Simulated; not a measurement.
# MoS2 (R3m): further runs, part 2 of 2

Earlier steps stand in the parts before.

## 3. Atomic charges, revPBE+U

The input, input.yaml:

```yaml
crystal:
  lattice: { a: 3.16, b: 3.16, c: 18.45, alpha: 90.0, beta: 90.0, gamma: 120.0 }
  space_group: 160
  reduce_to_primitive: true
  atoms:
    - { symbol: Mo, wyckoff: "3a", position: [0.0, 0.0, 0.0] }
    - { symbol: S, wyckoff: "3a", position: [0.3333333333, 0.6666666667, 0.0836666667] }
    - { symbol: S, wyckoff: "3a", position: [0.0, 0.0, 0.25] }
hamiltonian:
  xc: revpbe
  pseudopotentials: { kind: paw, core: large }
  hubbard: { sites: [{ species: Mo, l: d, u_eff: 6.2 }], double_counting: fll }
kpoints:
  mp_grid: { grid: [10, 10, 10] }
scf:
  occupations: { method: fermi_dirac, width: 0.025 }
output:
  forces: true
  stress: true
  eigenvalues: true
  bader: true
  populations: intrinsic
  write_density: true
  write_potential: true
  elf: true
  volumetric_format: npy
```

Potentials or basis: built-in PAW.

On the command line:

```console
$ dft run input.yaml --threads 2 --pin off --max-ram 5120MiB --backend cpu --events-out ev --progress --plain --runs-dir out
```

The log of the run:

```text
Warning: of Mo the run reads no dataset of the core that `hamiltonian.pseudopotentials.core` asks for: this build lists none beside the file that it uses, or the input names that file
Warning: RAYON_NUM_THREADS=2 ignored (pool sized by the plan → 2); use --threads N
crystal.space_group: 160 is read as R3m (hexagonal axes, obverse): the typed cell holds Mo3S6 (Mo 3a, 2 × S 3a). Least distances (Å): Mo–Mo 3.160, Mo–S 2.386, S–S 3.081
crystal.space_group generates its sites in this order, which a site index counts, at these fractional coordinates of the primitive cell where crystal.reduce_to_primitive is true, and else of the cell that is read (crystal.supercell repeats the list replica by replica, and crystal.defects acts on that): 0: Mo [0.000000, 0.000000, 0.000000]; 1: S [0.417000, 0.417000, 0.417000]; 2: S [0.250000, 0.250000, 0.250000];
basis.fft_grid_basis auto: the FFT boxes are laid along the combinations [[1, -1, 0], [0, 1, 0], [0, -1, 1]] of the cell's own vectors, 3.160, 6.415 and 3.160 Å long. The dense box has 24×45×24 points. Along the cell's own vectors, as sized, it would have 45×45×45, 3.52 times as many. Of the 6 symmetry operations that the crystal satisfies within crystal.symmetry.tolerance (time reversal apart; of a slab, those that keep its plane) the dense box along the cell's own vectors carries 6, and the one as laid loses 4 of those. basis.fft_grid_basis: typed keeps the cell's own vectors: state it where this run's energies or levels are differenced outside the engine with another run's, or held beside a run that keeps those vectors. Those combinations have planes normal to reciprocal vector 3, as the cell's own vectors have. Each planar average written beside output.write_density, output.write_potential has a row for each plane of the box: 24. The volumetric files lie along those combinations, not along the cell's own vectors: a cube or XSF file states them, and fields.json those of NumPy files.
Mo: projections on atomic orbitals take those of the free atom [Ar 3d10] 4s2 4p6 4d5 5s1, of charge +0.00 (hamiltonian.pseudopotentials.projection_atoms); the dataset's partial waves leave at most 6.0e-6 of an orbital's norm unspanned inside its sphere
S: projections on atomic orbitals take those of the free atom [Ne] 3s2 3p4, of charge +0.00 (hamiltonian.pseudopotentials.projection_atoms); the dataset's partial waves leave at most 1.6e-7 of an orbital's norm unspanned inside its sphere
Engine: dft, x86_64-unknown-linux-gnu
Pseudopotentials: kind: paw
Pseudopotential: Mo, paw, valence charge 14, recommended cutoff 420 eV (normal), Mo.paw
Pseudopotential: S, paw, valence charge 6, recommended cutoff 420 eV (normal), S.paw
Functional definition: revPBE
  parameter kappa = 1.245
  parameter beta = 0.06672455060314922
  exchange = pbe_x(kappa = kappa, mu = beta*pi^2/3)
  correlation = pbe_c(beta = beta)
Crystal: 3 atoms, lattice volume = 53.184 Å³
Basis set: ecut = 420 eV, 1011 PW (Γ), FFT grids on a1−a2, a2, −a2+a3, exchange–correlation on 48×90×48 points (8 copies of the dense FFT grid, shifted against one another)
Bands: 17, of which v1, the nominal top of the filled ones, is band 13 counted from 1 (12 counted from 0)
Symmetry: 6 space group operations
Space group: R3m (ITA 160), of the structure as read, at distance tolerance 3.8e-5 Å
k-points: 116 of 1000 (time reversal used)
Non-local potential: Mo, projectors of the file, l = 0: 3, l = 1: 2, l = 2: 2, l = 3: 1
Non-local potential: S, projectors of the file, l = 0: 2, l = 1: 2, l = 2: 2
PAW form: soft (Blöchl's): semilocal exchange-correlation on the pseudo side does not see the compensation charge
PAW frozen core: Mo, regenerated for the run's functional, and the local potential with it (the file was generated under x = pbe(κ = 0.804, μ = 0.2195149727645171), c = pbe(β = 0.06672455060314922))
[... 29 lines left out ...]
  E_kinetic    = 658.167050
  E_local      = -1989.065636  (includes V_loc(G=0)·N_el)
  E_nonlocal   = 198.168436
  E_hartree    = 769.540447
  E_xc         = -379.671937
  E_vxc        = -405.917930  (∫ρ·V_xc dr)
  E_hubbard    = 7.574999  (on-site DFT+U / exact-exchange correction)
  E_vhub       = -0.996099  (the Hubbard potential's part of the band-sum identity)
  E_paw        = -4411.139008  (= ΣΔE_a)
  E_vpaw       = -152.489741  (= ΣTr[D̂ρ^β])
  E_aug_tail   = 0.000041  (compensation charges beyond the density's cutoff)
  E_ewald      = -1618.402599
  E_core_change = -0.120617  (= ΣΔE_core)
  E_smearing   = -0.000000  (= −TS)
  E_closure    = 0.000000  (closes the sum)
  Σ components = -6764.948823   (vs F -6764.948823, Δ=0.00e0)
--- Forces (eV/Å), atoms counted from 1 ---
  atom   1  Mo    -0.00000000     0.00000000     0.08545933
  atom   2  S     -0.00000000    -0.00000000     0.46048406
  atom   3  S      0.00000000     0.00000000    -0.54592663
  max |Σ_I F_I| component: 1.68e-5 eV/Å
--- Stress (GPa, compression-positive) ---
        7.069175      -0.000000      -0.000000
       -0.000000       7.069175       0.000000
       -0.000000       0.000000       8.690581
  P = ⅓ Tr σ = 7.6096 GPa (76.096 kbar)
--- Band table (eV; the first three rows and the last of 116) ---
  k-point 0: bands = ["-50.3851", "-24.4678", "-24.3597", "-24.3597", "-3.9747", "-2.2530", "3.8625", "7.5792", "7.5792", "8.9889", "8.9889", "9.4591", "9.8916", "13.3130", "13.3130", "13.5535", "13.5535"]
  k-point 1: bands = ["-50.3804", "-24.4597", "-24.4001", "-24.3687", "-3.8202", "-2.1996", "4.0535", "7.2662", "7.7444", "8.4351", "8.7470", "9.4390", "10.0716", "13.0643", "13.2805", "13.3747", "13.5876"]
  k-point 2: bands = ["-50.3687", "-24.5044", "-24.4385", "-24.3924", "-3.3907", "-2.0546", "4.5106", "6.6201", "7.5149", "8.1850", "8.2367", "9.2881", "9.8002", "12.3700", "13.0245", "13.6044", "14.1079"]
  k-point 115: bands = ["-50.3858", "-24.4679", "-24.3597", "-24.3597", "-3.7318", "-2.6634", "4.7087", "7.5659", "7.5659", "7.6946", "9.0194", "9.0194", "10.6961", "13.3953", "13.3953", "13.4300", "13.4300"]
Occupation matrices written to <dir>
--- intrinsic populations: 3 sites ---
  site symbol       q [e]
     0     Mo     13.7865
     1      S      6.1096
     2      S      6.1039
  spilling = 0.000000 (of n_electrons = 26.000000)
--- Bader charges: 3 sites ---
  site symbol  charge [e]  shift [e]
     0     Mo      1.2459     0.0019
     1      S     -0.6231     0.0010
     2      S     -0.6228     0.0010
  estimated error of the sums over rays = 2.8e-4 e
```

bader_charges.tsv:

```text
# site	symbol	x_ang	y_ang	z_ang	partial_charge_e	electrons	volume_ang3	relative_density_drop	shared_charge_e	partial_wave_shift_e
# quadrature_error_electrons = 2.8e-4
0	Mo	0.0000	0.0000	0.0000	1.24590	40.75410	12.34	-	1.24590	0.00194
1	S	0.0000	0.0000	7.6937	-0.62306	16.62306	20.46	-	-0.62306	0.00096
2	S	0.0000	0.0000	4.6125	-0.62284	16.62284	20.39	-	-0.62284	0.00098
```

It took 30 s on 2 threads of Intel Xeon Platinum 8488C (Sapphire Rapids), shared host; peak memory 0.53 GiB.

Results:

- Free energy: -6764.9488 eV
- Pressure: 7.6 GPa
- Largest force: 0.546 eV/Å
- Band gap on the k mesh: 0.89 eV, indirect (least direct gap 1.50 eV)
- Bader charges: Mo +1.25; S -0.62 e

Forces in eV/Å, atoms in the order of the input:
```
Mo   0.000  0.000  0.085
S    0.000  0.000  0.460
S    0.000  0.000 -0.546
```

Stress tensor (GPa, compression positive):
```
7.07 0.00 0.00
0.00 7.07 0.00
0.00 0.00 8.69
```

Eigenvalues of the final occupation matrices:
| site | spin | trace | eigenvalues |
| --- | --- | --- | --- |
| site 1 | 1 | 2.60 | 0.46 0.46 0.52 0.52 0.65 |

Caveat: the PAW data sets come from PBE, with cores solved anew for the run's functional, which leaves a small shift of forces and pressure.

## 4. Single point, PBEsol+D3(BJ)

The input, input.yaml:

```yaml
crystal:
  lattice:
    - [1.58, 0.9122134253, 6.15]
    - [-1.58, 0.9122134253, 6.15]
    - [0.0, -1.8244268506, 6.15]
  atoms:
    - { symbol: Mo, position: [0.0, 0.0, 0.0] }
    - { symbol: S, position: [0.417, 0.417, 0.417] }
    - { symbol: S, position: [0.25, 0.25, 0.25] }
hamiltonian:
  xc: pbesol
  pseudopotentials: { kind: paw, source: dft }
  dispersion: d3bj
kpoints:
  mp_grid: { grid: [8, 8, 8] }
scf:
  occupations: { method: fixed }
output:
  forces: true
  stress: true
  eigenvalues: true
  write_density: true
  write_potential: true
  elf: true
  volumetric_format: npy
```

Potentials or basis: built-in PAW earlier set.

On the command line:

```console
$ dft run input.yaml --threads 2 --pin off --max-ram 5120MiB --backend cpu --events-out ev --progress --plain --runs-dir out
```

It took 7.1 s on 2 threads of Intel Xeon Platinum 8488C (Sapphire Rapids), shared host; peak memory 0.45 GiB.

The run converged, but some of its settings lie outside the range that counts as converged (typed here: kpoints.mp_grid.grid = 8 × 8 × 8), so its numbers aren't taken as properties of the crystal.

What came out:

```
Free energy            : -6672.0043 eV
Pressure               : -3.1 GPa
Largest force          : 0.280 eV/Å
Band gap on the k mesh : 0.98 eV, indirect (least direct gap 2.03 eV)
```

Caveat: the PAW data sets come from PBE, with cores solved anew for the run's functional, which leaves a small shift of forces and pressure.
